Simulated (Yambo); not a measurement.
**AlP in Yambo: convergence with bands in self energy**

AlP:

```xyz
2
Lattice="0.0000 2.7255 2.7255 2.7255 0.0000 2.7255 2.7255 2.7255 0.0000" Properties=species:S:1:pos:R:3 pbc="T T T"
P     4.0882    4.0882    4.0882
Al    0.0000    0.0000    0.0000
```

```yaml
Program: Yambo 5.3.0
Task: G0W0 quasiparticle levels
Functional: PBE
Potentials_or_basis: PseudoDojo 0.4.1 SR PBE standard
Cutoff: 599 eV
Density_cutoff: 2395 eV
k_mesh: 8 × 8 × 8
Occupations: fixed
Spin: no spin polarisation
k_mesh_of_the_self-consistent_run: 8 × 8 × 8
Random_integration_of_the_Coulomb_term: yes
Direction_of_the_field_or_of_q_to_0: x + y + z
Broadening: 0.1 eV
States_corrected: Γ and the k points of the band edges
Frequency_dependence_of_W: plasmon pole
Terminator_of_the_band_sum_in_the_self-energy: none
Quasiparticle_equation: linearised (Newton)
Imaginary_frequency_of_the_plasmon-pole_fit: 27.2114 eV
Bands_in_the_response: 404
Bands_in_the_self-energy: 24
Cutoff_of_the_response_matrix: 5 Ry
Cutoff_of_exchange_and_Vxc: 44 Ry
Bands_corrected_first_last: "[4, 5]"
```

These are the settings of the first run; the series varies bands in self energy, with any setting tied to it.

Question: The values tried are 24, 44, 84, 404, loosest first. From which on does the quasiparticle gap at the points computed stay within 0.05 eV of the tightest run that finished?

Answer: From 44 on.

| bands in self energy | quasiparticle gap at the points computed (eV) |
| --- | --- |
| 24 | 2.168 |
| 44 | 2.217 |
| 84 | 2.249 |
| 404 | 2.264 |

The tightest run that finished is the yardstick and may itself not be fully converged.

Caveat, for the tightest run too: this version prints the column dSc/dw multiplied by 27.2.

Run times: 4 timed runs behind this (inputs of 2 atoms) took 15 s to 40 min of wall time each, on one thread of Arm Neoverse V2. The hosts were shared, so the times are rough. The ground-state runs before Yambo's aren't counted.
